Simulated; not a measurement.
Crystal: MnO2.

```xyz
3
Lattice="1.4284 0.8247 4.5839 -1.4284 0.8247 4.5839 0.0000 -1.6494 4.5839" Properties=species:S:1:pos:R:3 pbc="T T T"
Mn    0.0000    0.0000    0.0000
O     0.0000    0.0000   10.1163
O     0.0000    0.0000    3.6355
```

Measurements of this composition are mostly on another form, of space group No. 136.

Base run:

| Property | Result |
| --- | --- |
| Program | unnamed code |
| Functional | PBEsol |
| Potentials or basis | all-electron LAPW, scalar-relativistic |
| Cutoff | 418 eV |
| Density cutoff | 1671 eV |
| Basis error allowed | 0.002 eV/atom |
| k mesh | 11 × 11 × 11 |
| Occupations | fermi-dirac, width 0.05 eV |
| Spin | collinear spin, ferromagnetic start |
| Starting moments | [4.0, 0.0, 0.0] μB |

Its results: band gap on the k mesh 0.78 eV, indirect (least direct gap 0.85 eV); pressure -2.0 GPa; net moment 3.00 μB per cell; site moments Mn +2.72; O +0.05 μB; largest force 0.161 eV/Å.

After a change of settings the same cell gave: band gap on the k mesh 0.48 eV, indirect (least direct gap 0.53 eV); pressure -8.5 GPa; net moment 3.00 μB per cell; site moments Mn +2.70; O +0.06 μB; largest force 0.531 eV/Å. Which change was it?
A. basis error allowed from 0.002 eV/atom to 0.001 eV/atom
B. functional from PBEsol to r2SCAN
C. potentials or basis from all-electron LAPW, scalar-relativistic to all-electron LAPW, inner shells corrected to Dirac's equation
D. functional from PBEsol to LDA

D.

LDA binds more tightly than PBEsol, so the same cell stands under less pressure.

Caveats: a cell with one magnetic atom can't hold antiferromagnetic order, which such compounds often take.

Not every run made on this cell is shown here.

Wall-clock times with 3 atoms in the input: LDA band structure, 14 s; r2SCAN band structure, 20 s; PBEsol band structure (4 runs), 23 to 29 s each; PBEsol single point, 30 s. They ran on 4 threads of various AMD EPYC, Arm Neoverse and Intel Xeon processors. Launch command: `dft run input.yaml --threads 4 --pin off --max-ram 12288MiB --backend cpu --events-out ev --progress --plain --runs-dir out`. The times give a sense of scale, and aren't a controlled comparison. The hosts were shared, and the program was a development build.
